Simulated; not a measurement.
Symmetry broken, then relaxed in TiSi₂

Method: DFT PBEsol, scalar-relativistic, plane waves, PAW. Settings: plane waves to 420 eV, k-mesh 10×10×10 (Γ-centred), Gaussian smearing 0.15 eV. No spin polarisation. Energies are free energies at this smearing, counted from the undisturbed cell; pressure is positive in compression.

The starting cell (relaxed at this level; this form isn't the usual structure):

```yaml
crystal:
  lattice:
    - [1.75852, -6.67412, 0.00000]
    - [1.75852, 6.67412, 0.00000]
    - [0.00000, 0.00000, 3.55562]
  atoms:
    - { symbol: Ti, position: [0.89752, 0.10248, 0.75000] }
    - { symbol: Ti, position: [0.10248, 0.89752, 0.25000] }
    - { symbol: Si, position: [0.55999, 0.44001, 0.75000] }
    - { symbol: Si, position: [0.44001, 0.55999, 0.25000] }
    - { symbol: Si, position: [0.24972, 0.75028, 0.75000] }
    - { symbol: Si, position: [0.75028, 0.24972, 0.25000] }
```

The atoms are displaced (Å, in the unstrained cell):

| atom | ux | uy | uz |
| --- | --- | --- | --- |
| Ti1 | 0.017 | -0.042 | -0.022 |
| Ti2 | 0.017 | -0.042 | -0.022 |
| Si3 | -0.085 | 0.209 | 0.108 |
| Si4 | 0.017 | -0.042 | -0.022 |
| Si5 | 0.017 | -0.042 | -0.022 |
| Si6 | 0.017 | -0.042 | -0.022 |

The atoms are then relaxed in that fixed cell.

Problem. Does the relaxation return to the undisturbed structure?

Solution. Yes (up to a choice of domain or origin): same space group and volume, and an energy 0.0 meV/atom from it. The disturbance itself cost 87.4 meV/atom. The final space group reads Cmcm (tolerance 0.05 Å) and the volume changes by 0.00 %.

Final structure:

```
Ti Si
1.0
     1.75852   -6.67412    0.00000
     1.75852    6.67412    0.00000
     0.00000    0.00000    3.55562
Ti Si
2 4
Cartesian
  1.7586 -5.3061 2.6666
  1.7584 5.3060 0.8891
  1.7584 -0.8010 2.6668
  1.7586 0.8013 0.8888
  1.7586 3.3413 2.6667
  1.7585 -3.3415 0.8889
```

The relaxation, step by step (energy from the first step):

| step | ΔE (meV/atom) | largest force component (eV/Å) | pressure (GPa) |
| --- | --- | --- | --- |
| 1 | 0.0 | 2.949 | n/a |
| 2 | -72.6 | 0.984 | n/a |
| 3 | -87.2 | 0.091 | n/a |
| 4 | -87.4 | 0.003 | n/a |
| 5 | -87.4 | 0.003 | n/a |

Cost: 3 runs of about 9.9 core-minutes in all, on Arm Neoverse V2 (shared hosts).